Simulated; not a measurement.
# B2Ru: a single-point run

Wanted: a converged single-point run for B2Ru, and a check of what comes out. The structure is shown as the input types it.

Method: DFT, PBE, PAW with the program's default frozen-core files, scalar-relativistic (as first typed).

## 1. Starting point

The structure is orthorhombic, space group Pmmn (No. 59). Conventional cell: a = 2.865 Å, b = 4.645 Å, c = 4.045 Å, α = 90.00°, β = 90.00°, γ = 90.00°. B (site symmetry m) is surrounded by 3 B at 1.77 to 1.90 Å and 4 Ru at 2.16 to 2.25 Å. Ru (site symmetry mm2) has 8 B at 2.16 to 2.25 Å as nearest neighbours.

Structure file:

```xyz
6
Lattice="2.8650 0.0000 0.0000 0.0000 4.6450 0.0000 0.0000 0.0000 4.0450" Properties=species:S:1:pos:R:3 pbc="T T T"
B     0.0000    3.7578    1.4602
B     0.0000    0.8872    1.4602
B     1.4325    1.4353    2.5848
B     1.4325    3.2097    2.5848
Ru    0.0000    0.0000    3.4350
Ru    1.4325    2.3225    0.6100
```

## 2. The calculation

input.yaml reads:

```yaml
crystal:
  lattice:
    - [2.865, 0.0, 0.0]
    - [0.0, 4.645, 0.0]
    - [0.0, 0.0, 4.045]
  atoms:
    - { symbol: B, position: [0.0, 0.809, 0.361] }
    - { symbol: B, position: [0.0, 0.191, 0.361] }
    - { symbol: B, position: [0.5, 0.309, 0.639] }
    - { symbol: B, position: [0.5, 0.691, 0.639] }
    - { symbol: Ru, position: [0.0, 0.0, 0.8492] }
    - { symbol: Ru, position: [0.5, 0.5, 0.1508] }
kpoints:
  mp_grid: { grid: [10, 6, 7] }
  band_path:
    path:
      - [0.0, 0.0, 0.0]
      - [0.5, 0.0, 0.0]
      - [0.5, 0.5, 0.0]
      - [0.0, 0.5, 0.0]
      - [0.0, 0.0, 0.0]
      - [0.0, 0.0, 0.5]
      - [0.5, 0.0, 0.5]
      - [0.5, 0.5, 0.5]
      - [0.0, 0.5, 0.5]
    npoints: 14
scf:
  occupations: { method: fermi_dirac, width: 0.03 }
  max_iter: 75
hamiltonian:
  xc: pbe
  pseudopotentials: { kind: paw }
output:
  forces: true
  stress: true
  eigenvalues: true
  efg: { contact_densities: true }
  populations: true
basis:
  ecutwfc: "120 eV"
```

The run is started by

```console
> dft run input.yaml --threads 2 --pin off --max-ram 6144MiB --backend cpu --events-out ev --progress --plain --runs-dir out
```

**Question.** How will this run end, and is anything wrong with its input?

This run ends as converged, with warnings (cutoff below recommended, gradients without spin orbit). It gives a pressure of 60 GPa and a largest force of 4.6 eV/Å, which is large; a structure far from rest gives such values too, whatever the setting.

In the input, basis.ecutwfc is 120 eV. The basis cutoff is far too low: the plane waves can't represent the orbitals near the cores. The potentials' recommended cutoff is 420 eV.

Run again and compare: delete basis.ecutwfc (the default then holds).

Of two timed runs behind this (inputs of 6 atoms), the shorter took 2.5 s of wall time and the longer 19 s, on 2 threads (processor not recorded). The program was a development build.
